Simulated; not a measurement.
# SrCo2P2 (I4/mmm): equation of state

One table from this session's results is given with a row withheld; the runs are named, their logs left out.

Method: DFT PBE, scalar-relativistic, plane waves, PAW.

**The structure to begin with**

It takes space group I4/mmm (No. 139, tetragonal). Conventional cell: a = 3.787 Å, b = 3.787 Å, c = 11.598 Å, α = 90.00°, β = 90.00°, γ = 90.00°. Around Sr (site symmetry 4/mmm) lie 8 P at 3.20 Å and 8 Co at 3.46 Å. Around Co (site symmetry -4m2) lie 4 P at 2.21 Å. Around P (site symmetry 4mm) lie 4 Co at 2.21 Å and 4 Sr at 3.20 Å.

Coordinates:

```
Sr Co P
1.0
    -1.89327    1.89327    5.79905
     1.89327   -1.89327    5.79905
     1.89327    1.89327   -5.79905
Sr Co P
1 2 2
Direct
  0.00000 0.00000 0.00000
  0.75000 0.25000 0.50000
  0.25000 0.75000 0.50000
  0.34874 0.34874 0.00000
  0.65126 0.65126 0.00000
```

An earlier run at PBE left this cell at 16.629 Å³/atom and 0.01 GPa (14×14×14 mesh).

Volume factors to run: 0.980, 1.020, 0.960, 1.040.

Set-up of the first run:

The input, input.yaml:

```yaml
crystal:
  lattice:
    - [-1.8805607621, 1.8805607621, 5.7601337024]
    - [1.8805607621, -1.8805607621, 5.7601337024]
    - [1.8805607621, 1.8805607621, -5.7601337024]
  atoms:
    - { symbol: Sr, position: [0.0, 0.0, 0.0] }
    - { symbol: Co, position: [0.75, 0.25, 0.5], spin: 0.44 }
    - { symbol: Co, position: [0.25, 0.75, 0.5], spin: 0.44 }
    - { symbol: P, position: [0.3487395399, 0.3487395399, 0.0] }
    - { symbol: P, position: [0.6512604601, 0.6512604601, 0.0] }
basis:
  ecutwfc: 420
  ecutrho_ratio: 4
kpoints:
  mp_grid: { grid: [14, 14, 14] }
hamiltonian:
  xc: pbe
scf:
  occupations: { method: gaussian, width: 0.05 }
output:
  forces: true
  stress: true
  eigenvalues: true
  populations: true
magnetization:
  spin_polarized: true
relax:
  f_tol: 0.01
  max_steps: 40
  cell: { stress_tol: 0.1, fix: [volume] }
```

Run with:

```sh
dft run input.yaml --threads 2 --pin off --max-ram 5120MiB --backend cpu --events-out ev --progress --plain --runs-dir out
```

Steps of the session up to this table: Scaling the volume by 0.980; Volume × 1.020; At 0.960 of the relaxed volume; Scaling the volume by 1.040.

One of the session's tables, all rows but one given; the rest of the session is left out.

It belongs to the step «Energy and pressure against volume». 

| volume (Å³/atom) | energy (meV/atom) | pressure (GPa) | moment of atom 2 (μB) |
| --- | --- | --- | --- |
| 15.964 | 7.42 | 3.69 | 0.37 |
| 16.297 | 1.80 | 1.77 | 0.38 |
| 16.629 | 0.00 | 0.01 | 0.40 |
| 16.962 | ? | ? | ? |
| 17.294 | 6.47 | -2.99 | 0.44 |

Q: Estimate the row for volume (Å³/atom) = 16.962 from the others.

Worked estimate for «energy (meV/atom)». A straight line through the neighbours (16.629, 0.00) and (17.294, 6.47) gives 0.00 + (6.47 − 0.00) × (16.962 − 16.629) / (17.294 − 16.629) = 3.24; a parabola fitted to 3 rows on both sides gives 1.56.

The run gave: energy (meV/atom): 1.69; pressure (GPa): -1.57; moment of atom 2 (μB): 0.42. In «energy (meV/atom)» the line misses by +1.55 and the parabola by -0.13.

Limits of these values: Warnings in the runs' records: stability check not made.

Cost: 5 of the runs behind this (inputs of 5 atoms) took 4 to 4.7 min of wall time each (median 4.5 min), on 2 threads of Arm Neoverse V1. The hosts were shared, and the program was a development build.
